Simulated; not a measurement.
# TiSe (P6_3/mmc): notebook

Runs on TiSe. Level: r2SCAN0 form with a typed share of exact exchange. Tasks: single point.

Everything below comes from runs of the program. Logs are shortened: lines on timing, memory, paths and dates and some standing lists are left out, and cuts for length are marked.

**1. Starting point**

It takes space group P6_3/mmc (No. 194, hexagonal). The conventional cell has a = 3.559 Å, b = 3.559 Å, c = 6.220 Å, α = 90.00°, β = 90.00°, γ = 120.00°. Se (site symmetry -6m2) has 6 Ti at 2.58 Å as nearest neighbours. Around Ti (site symmetry -3m) lie 6 Se at 2.58 Å.

**2. Single point, r2SCAN0 form with a typed share of exact exchange**

The input, input.yaml:

```yaml
crystal:
  lattice:
    - [3.559, 0.0, 0.0]
    - [-1.7795, 3.0821844121, 0.0]
    - [0.0, 0.0, 6.22]
  atoms:
    - { symbol: Se, position: [0.6666666667, 0.3333333333, 0.75] }
    - { symbol: Se, position: [0.3333333333, 0.6666666667, 0.25] }
    - { symbol: Ti, position: [0.0, 0.0, 0.5] }
    - { symbol: Ti, position: [0.0, 0.0, 0.0] }
hamiltonian:
  xc: r2scan
  pseudopotentials: { kind: paw }
kpoints:
  mp_grid: { grid: [5, 5, 3] }
scf:
  occupations: { method: fermi_dirac, width: 0.05 }
output:
  forces: true
  stress: true
  eigenvalues: true
  write_density: true
  write_potential: true
  elf: true
  volumetric_format: npy
```

Potentials or basis: built-in PAW.

Started as:

```console
$ dft run input.yaml --threads 2 --pin off --max-ram 5632MiB --backend cpu --events-out ev --progress --plain --runs-dir out
```

The program printed:

```text
Warning: RAYON_NUM_THREADS=2 ignored (pool sized by the plan → 2); use --threads N
Engine: dft, aarch64-unknown-linux-gnu
Pseudopotentials: kind: paw
Pseudopotential: Se, paw, valence charge 16, recommended cutoff 500 eV (meta_gga), Se.paw
Pseudopotential: Ti, paw, valence charge 12, recommended cutoff 500 eV (meta_gga), Ti.paw
Functional definition: r2SCAN
  parameter k0 = 0.174
  parameter k1 = 0.065
  parameter a1 = 4.9479
  exchange = r2scan_x(k0 = k0, k1 = k1, a1 = a1)
  correlation = r2scan_c
Crystal: 4 atoms, lattice volume = 68.230 Å³
Basis set: ecut = 500 eV, 1751 PW (Γ), exchange–correlation on 108×108×192 points (64 copies of the dense FFT grid, shifted against one another)
Bands: 34, of which v1, the nominal top of the filled ones, is band 28 counted from 1 (27 counted from 0)
Symmetry: 24 space group operations
Space group: P63/mmc (ITA 194), of the structure as read, at distance tolerance 4.1e-5 Å
k-points: 10 of 75
Non-local potential: Se, projectors of the file, l = 0: 2, l = 1: 2, l = 2: 3, l = 3: 1
Non-local potential: Ti, projectors of the file, l = 0: 3, l = 1: 2, l = 2: 3, l = 3: 1
PAW form: soft (Blöchl's): semilocal exchange-correlation on the pseudo side does not see the compensation charge
PAW frozen core: Se, regenerated for the run's functional (the file was generated under x = pbe(κ = 0.804, μ = 0.2195149727645171), c = pbe(β = 0.06672455060314922))
PAW frozen core: Ti, regenerated for the run's functional (the file was generated under x = pbe(κ = 0.804, μ = 0.2195149727645171), c = pbe(β = 0.06672455060314922))
PAW one-centre angular grid: Se, 590 points (default); XC on 160 Gauss nodes
PAW one-centre angular grid: Ti, 590 points (default); XC on 160 Gauss nodes
Initial density: superposition of atomic densities (neutral atoms: chi_scale 0, normalization atom), corrected by the library's trained network
Initial wavefunctions: pseudopotential atomic-orbital guess
Functional: x = r2scan, c = r2scan; τ floored in thin density (d = 2e-4 eV/Å³)
SCF iter   1: F=—  HF=-15969.644159 eV  |F-HF|=—  |Δ(HF+E_count)|=         —  Δρ=1.43e-2  dr2=1.80e-1  dr2_τ=3.70e-2  ethr=1.77e-3  ⟨swp⟩=5.7  Hψ=1295  notcnv=0
preconditioner: auto → Kerker (q_TF=auto, 2.640 Å⁻¹)  [metal: Δε(μ)=0.046 eV  Ē_g=7.973 eV  σ=0.050 eV  W_gap=0.22  n_scr=22 (ndim 8)  ℏωp=20.1 eV  f_vac=0.000  D(μ)=4.74/eV (n_scr^D=42)]
SCF iter   2: F=—  HF=-15969.750026 eV  |F-HF|=—  |Δ(HF+E_count)|=   1.06e-1  Δρ=4.00e-3  dr2=1.26e-2  dr2_τ=2.19e-3  ethr=3.21e-4  ⟨swp⟩=2.2  Hψ=636  notcnv=0
SCF iter   3: F=—  HF=-15969.750783 eV  |F-HF|=—  |Δ(HF+E_count)|=   7.57e-4  Δρ=2.30e-3  dr2=3.50e-3  dr2_τ=2.55e-4  ethr=2.25e-5  ⟨swp⟩=2.0  Hψ=460  notcnv=0
SCF iter   4: F=—  HF=-15969.752000 eV  |F-HF|=—  |Δ(HF+E_count)|=   1.22e-3  Δρ=4.91e-4  dr2=1.15e-4  dr2_τ=1.16e-5  ethr=6.25e-6  ⟨swp⟩=3.0  Hψ=680  notcnv=0
SCF iter   5: F=—  HF=-15969.751939 eV  |F-HF|=—  |Δ(HF+E_count)|=   6.10e-5  Δρ=2.37e-4  dr2=3.77e-5  dr2_τ=1.21e-6  ethr=2.06e-7  ⟨swp⟩=2.0  Hψ=585  notcnv=0
SCF iter   6: F=—  HF=-15969.751963 eV  |F-HF|=—  |Δ(HF+E_count)|=   2.36e-5  Δρ=7.45e-5  dr2=2.53e-6  dr2_τ=1.91e-7  ethr=6.74e-8  ⟨swp⟩=2.1  Hψ=471  notcnv=0
SCF iter   7: F=—  HF=-15969.751966 eV  |F-HF|=—  |Δ(HF+E_count)|=   2.97e-6  Δρ=2.01e-5  dr2=3.58e-7  dr2_τ=4.98e-9  ethr=4.52e-9  ⟨swp⟩=2.0  Hψ=605  notcnv=0
SCF iter   8: F=-15969.751966 eV  HF=-15969.751966 eV  |F-HF|=1.20e-8  |Δ(HF+E_count)|=   3.02e-7  Δρ=6.67e-6  dr2=3.82e-8  dr2_τ=1.05e-9  ethr=1.79e-10  ⟨swp⟩=8.0  Hψ=2560  notcnv=0
SCF 1 converged in 8 iterations: F = -15969.751966 eV  dr2 = 3.82e-8
SCF converged after 8 iterations
Free energy (F): -15969.751966 eV
Harris-Foulkes:  -15969.751966 eV  (|F-HF|=1.20e-8)
Internal energy: -15969.713544 eV  (E = F + TS)
E sigma→0 (E₀):  -15969.732755 eV
Entropy (-TS):   -0.038422 eV (-9.606 meV/atom)
Fermi energy:    14.822881 eV
--- Per-component energies (eV) ---
  E_band       = -957.343335
  E_kinetic    = 793.019942
  E_local      = -5722.899293  (includes V_loc(G=0)·N_el)
  E_nonlocal   = -1171.989931
  E_hartree    = 2774.644036
  E_xc         = -387.084859
  E_vxc        = -483.126001  (∫ρ·V_xc dr)
  E_paw        = -5966.056516  (= ΣΔE_a)
  E_vpaw       = 49.932920  (= ΣTr[D̂ρ^β])
  E_aug_tail   = -0.000241  (compensation charges beyond the density's cutoff)
  E_vtau       = 28.438490  (kinetic-family band-sum trace: ∫τ·v_τ [+ j·A + Jᵃ·Aᵃ] dr)
  E_ewald      = -6285.310229
  E_core_change = -4.036455  (= ΣΔE_core)
  E_smearing   = -0.038422  (= −TS)
  E_closure    = 0.000000  (closes the sum)
  Σ components = -15969.751966   (vs F -15969.751966, Δ=0.00e0)
--- Forces (eV/Å), atoms counted from 1 ---
  atom   1  Se     0.00000000     0.00000000     0.00000000
  atom   2  Se     0.00000000    -0.00000000     0.00000000
  atom   3  Ti     0.00000000    -0.00000000     0.00000000
  atom   4  Ti    -0.00000000    -0.00000000     0.00000000
  max |Σ_I F_I| component: 5.92e-31 eV/Å
--- Stress (GPa, compression-positive) ---
        1.117725       0.000000       0.000000
        0.000000       1.117725       0.000000
        0.000000       0.000000       8.730135
  P = ⅓ Tr σ = 3.6552 GPa (36.552 kbar)
--- Band table (eV; the first three rows and the last of 10) ---
  k-point 0: bands = ["-45.0534", "-45.0323", "-35.0833", "-35.0833", "-35.0829", "-35.0829", "-35.0754", "-35.0749", "-35.0695", "-35.0695", "-35.0692", "-35.0692", "-20.3916", "-20.3037", "-20.3037", "-20.2786", "-20.2786", "-20.1507", "-1.8612", "-0.3940", "6.7238", "10.2752", "10.2752", "12.1439", "12.8262", "12.8262", "12.8574", "14.3644", "14.3644", "14.4144", "14.4144", "16.0644", "16.0644", "17.2288"]
  k-point 1: bands = ["-45.0482", "-45.0376", "-35.0832", "-35.0832", "-35.0830", "-35.0830", "-35.0753", "-35.0750", "-35.0694", "-35.0694", "-35.0693", "-35.0693", "-20.3323", "-20.2974", "-20.2974", "-20.2849", "-20.2849", "-20.2118", "-1.5576", "-0.8406", "7.7517", "10.0829", "10.6555", "10.6555", "11.7264", "11.7264", "14.1557", "14.6398", "14.6398", "15.1488", "15.1488", "15.8246", "16.3666", "16.3666"]
  k-point 2: bands = ["-45.0508", "-45.0300", "-35.0837", "-35.0837", "-35.0827", "-35.0826", "-35.0751", "-35.0746", "-35.0693", "-35.0692", "-35.0688", "-35.0685", "-20.3807", "-20.3395", "-20.3119", "-20.3083", "-20.2849", "-20.1458", "-1.4178", "-0.3048", "7.3334", "9.5078", "10.1789", "10.2642", "10.9880", "11.7568", "13.1135", "14.8494", "14.9916", "15.0920", "15.5111", "15.9943", "16.7049", "17.2139"]
  k-point 9: bands = ["-45.0402", "-45.0302", "-35.0839", "-35.0837", "-35.0831", "-35.0828", "-35.0741", "-35.0741", "-35.0687", "-35.0683", "-35.0676", "-35.0675", "-20.3840", "-20.3636", "-20.3412", "-20.3244", "-20.3024", "-20.1917", "-0.1559", "-0.1208", "7.5542", "8.0036", "9.2403", "9.6070", "9.7486", "9.7642", "14.1912", "14.5064", "15.5888", "15.8860", "16.2351", "16.2969", "16.3270", "17.0631"]
```

Wall time 3.1 s (2 threads of Arm Neoverse V1, shared host); peak memory 0.49 GiB.

What came out:

| Item | Value |
| --- | --- |
| Free energy | -15969.7520 eV |
| Pressure | 3.7 GPa |
| Band gap on the k mesh | none (metal or under the smearing width) |

Levels at points of the mesh, in eV from the Fermi level:
```
           k point  band 24  band 25  band 26  band 27  band 28  band 29  band 30  band 31  band 32  band 33
(0.00, 0.00, 0.00)    -2.68    -2.00    -2.00    -1.97    -0.46    -0.46    -0.41    -0.41     1.24     1.24
```

Caveat: the k mesh is coarse (spacing up to 0.41 Å⁻¹), so the values aren't converged, least of all with exact exchange; the PAW data sets come from PBE, with cores solved anew for the run's functional, which leaves a small shift of forces and pressure.

**3. Single point, r2SCAN0 form with a typed share of exact exchange**

input.yaml: that of step 2 with these lines changed.

```diff
@@ -11,3 +11,3 @@
 hamiltonian:
-  xc: r2scan
+  xc: { exchange: r2scan, correlation: r2scan, exx: { coeff: 0.1 } }
   pseudopotentials: { kind: paw }
```

Potentials or basis: built-in PAW.

Started as:

```console
$ dft run input.yaml --threads 2 --pin off --max-ram 5632MiB --backend cpu --events-out ev --progress --plain --runs-dir out
```

It took 38 s on 2 threads of Arm Neoverse V1, shared host; peak memory 1.5 GiB.

It converged, with:

```yaml
Free_energy: -15967.7959 eV
Pressure: 2.2 GPa
Band_gap_on_the_k_mesh: none (metal or under the smearing width)
```

Stress tensor (GPa, compression positive):
```
-1.57  0.00  0.00
 0.00 -1.57  0.00
 0.00  0.00  9.62
```

Levels at points of the mesh, in eV from the Fermi level:
```
           k point  band 26  band 27  band 28  band 29  band 30  band 31
(0.00, 0.00, 0.00)    -2.27    -2.27    -0.59    -0.59    -0.41    -0.41
```

Caveat: the k mesh is coarse (spacing up to 0.41 Å⁻¹), so the values aren't converged, least of all with exact exchange; the PAW data sets come from PBE, with cores solved anew for the run's functional, which leaves a small shift of forces and pressure; the thresholds are loose for stress.

**4. Single point, r2SCAN0 form with a typed share of exact exchange**

input.yaml: that of step 3 with these lines changed.

```diff
@@ -11,3 +11,3 @@
 hamiltonian:
-  xc: { exchange: r2scan, correlation: r2scan, exx: { coeff: 0.1 } }
+  xc: { exchange: r2scan, correlation: r2scan, exx: { coeff: 0.15 } }
   pseudopotentials: { kind: paw }
@@ -21,5 +21 @@
   eigenvalues: true
-  write_density: true
-  write_potential: true
-  elf: true
-  volumetric_format: npy
```

Started as:

```console
$ dft run input.yaml --threads 2 --pin off --max-ram 5632MiB --backend cpu --events-out ev --progress --plain --runs-dir out
```

It took 47 s on 2 threads of Arm Neoverse V1, shared host; peak memory 1.5 GiB.

It converged, with:

```yaml
Free_energy: -15966.8495 eV
Pressure: 1.4 GPa
Band_gap_on_the_k_mesh: none (metal or under the smearing width)
```

Stress tensor (GPa, compression positive):
```
-2.55  0.00  0.00
 0.00 -2.55  0.00
 0.00  0.00  9.37
```

Levels at points of the mesh, in eV from the Fermi level:
```
           k point  band 25  band 26  band 27  band 28  band 29  band 30  band 31  band 32
(0.00, 0.00, 0.00)    -2.44    -2.40    -2.40    -0.64    -0.64    -0.38    -0.38     1.67
```

Caveat: the k mesh is coarse (spacing up to 0.41 Å⁻¹), so the values aren't converged, least of all with exact exchange; the PAW data sets come from PBE, with cores solved anew for the run's functional, which leaves a small shift of forces and pressure; the thresholds are loose for stress.

**5. The runs side by side**

| share of exact exchange | gap on the mesh (eV) | pressure (GPa) |
| --- | --- | --- |
| 0 | none | 3.7 |
| 0.1 | none | 2.2 |
| 0.15 | none | 1.4 |

Alike in all rows: task single point; level r2SCAN0 form with a typed share of exact exchange; potentials or basis built-in PAW; no spin polarisation; cell as given; k mesh 5 × 5 × 3; cutoff (eV) 500; smearing fermi-dirac 0.05 eV; the mesh is coarse, so values aren't converged.

Caveats: all runs use coarse meshes; the PAW data sets come from PBE, with cores solved anew for the run's functional, which leaves a small shift of forces and pressure; the thresholds are loose for stress (some runs).

Total energies depend on the potentials used, so only differences within one code and one set of settings carry meaning.
